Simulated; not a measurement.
## Structure search for Te2Pd3

The calculation used an electronic-structure code, DFT PBE, scalar-relativistic, plane waves, PAW. Settings: cutoff 420 eV, Γ-centred meshes spaced at most about 0.3 Å⁻¹, and about 0.25 Å⁻¹ or finer for metals (2π included), Gaussian smearing. No spin polarisation.

Formation energies are uncorrected and refer to the elements' standard structures at the same level.

All energies are static (0 K, no zero-point motion). The comparison covers the computed candidates alone. Spin–orbit coupling, which can matter for Te, is left out. The reference form of Te is held partly by dispersion forces, which this level lacks.

Invented guesses and database cells were relaxed alike, and ends that match in structure were merged. ΔE counts from the first row. Coordination counts Te atoms around Pd (those within 1.25 times the shortest such distance or 1.15 times the sum of covalent radii, 1.27 where that leaves under three; a plus sign parts nearer from farther groups; the shortest distance is added where it exceeds 1.18 times the sum of covalent radii; a slash parts the counts of unlike sites). The ends were matched against large subsets of the Crystallography Open Database and the Materials Project, so a missing match doesn't prove that a structure is unreported.

```tsv
#	reached from	type and space group	atoms	Å³/atom	coordination	ΔE (meV/atom)	gap on mesh (eV)	in databases	checks
1	a Materials Project cell	Cmcm (No. 63)	10	20.2	Pd 5	0	0.00	Materials Project	-
2	Cu3Te2 type (P4mm)	P4mm (No. 99)	5	21.6	Pd 4/1+4	34	0.00	no match	-
3	P2Rh3 type (P-4m2)	P-4m2 (No. 115)	5	21.0	Pd 4/5	58	0.00	no match	no imaginary mode at Γ (other wave vectors untested)
4	A-type sesquioxide type (P-3m1)	La2O3 (A sesquioxide), P-3m1 (No. 164)	5	21.3	Pd 4/6	132	0.00	no match	-
5	Mg3P2 type (Pn-3m)	Pn-3m (No. 224)	10	23.8	Pd 4	152	0.00	no match	-
6	random cell	I4/mmm (No. 139)	5	23.6	Pd 2/4	341	0.00	no match	-
7	random cell	P6/mmm (No. 191)	5	28.8	Pd 4	571	0.00	no match	-
8	random cell	P6/mmm (No. 191)	5	23.1	Pd 2/12 from 3.9 Å	586	0.00	no match	-
9	Tl2F3 type (Pm-3m)	Pm-3m (No. 221)	5	25.0	Pd 2	670	0.00	no match	-
```

The lowest: Space group Cmcm (No. 63), orthorhombic, a = 3.932 Å, b = 12.819 Å, c = 8.009 Å. Te on a site of symmetry 2/m has 8 Pd at 2.84–2.92 Å; Te on a site of symmetry m2m is surrounded by 7 Pd at 2.67–2.74 Å; Pd on a site of symmetry m2m is surrounded by 1 Te at 2.67 Å, 4 Te at 2.84 Å and 4 Pd at 2.92–3.03 Å; Pd on a site of symmetry m has 3 Te at 2.73–2.74 Å, 2 Te at 2.92 Å and 5 Pd at 2.92–3.16 Å. Its energy over the elements is −0.32 eV/atom. It lies below the elements, which doesn't yet make it stable against other compounds or structures. Materials Project cells can be hypothetical, and an observed structure of this formula, if there is one, may be missing.

```yaml
crystal:
  lattice:
    - [1.96603, -6.40945, 0.00000]
    - [1.96603, 6.40945, 0.00000]
    - [0.00000, 0.00000, 8.00943]
  atoms:
    - { symbol: Te, position: [0.00000, 0.00000, 0.50000] }
    - { symbol: Te, position: [0.00000, 0.00000, 0.00000] }
    - { symbol: Te, position: [0.74252, 0.25748, 0.25000] }
    - { symbol: Te, position: [0.25748, 0.74252, 0.75000] }
    - { symbol: Pd, position: [0.53395, 0.46605, 0.25000] }
    - { symbol: Pd, position: [0.46605, 0.53395, 0.75000] }
    - { symbol: Pd, position: [0.66278, 0.33722, 0.56671] }
    - { symbol: Pd, position: [0.33722, 0.66278, 0.43329] }
    - { symbol: Pd, position: [0.33722, 0.66278, 0.06671] }
    - { symbol: Pd, position: [0.66278, 0.33722, 0.93329] }
```

The second: Space group P4mm (No. 99), tetragonal, a = 4.103 Å, c = 6.412 Å. Around Te on its first site lie 5 Pd at 2.64–2.66 Å; Te on its second site is surrounded by 8 Pd at 2.84–2.90 Å; around Pd on a site of symmetry 2mm lie 2 Te at 2.66 Å, 2 Te at 2.84 Å and 6 Pd at 2.90–2.91 Å; Pd on a site of symmetry 4mm is surrounded by 1 Te at 2.64 Å, 4 Te at 2.90 Å and 4 Pd at 2.91 Å. Counting Te atoms around Pd, the first has Pd 5 and the second has Pd 4/1+4. Shaken at random and relaxed again, row 3 came back. Cells without such a test can be saddle points.

```
Te Pd
1.0
     4.10340    0.00000    0.00000
     0.00000    4.10340    0.00000
     0.00000    0.00000    6.41241
Te Pd
2 3
Direct
  0.00000 0.00000 0.71590
  0.50000 0.50000 0.28831
  0.50000 0.00000 0.98108
  0.00000 0.50000 0.98108
  0.00000 0.00000 0.30363
```

Some structure types and database cells were kept out of the candidates from the start, so a known form may be missing.
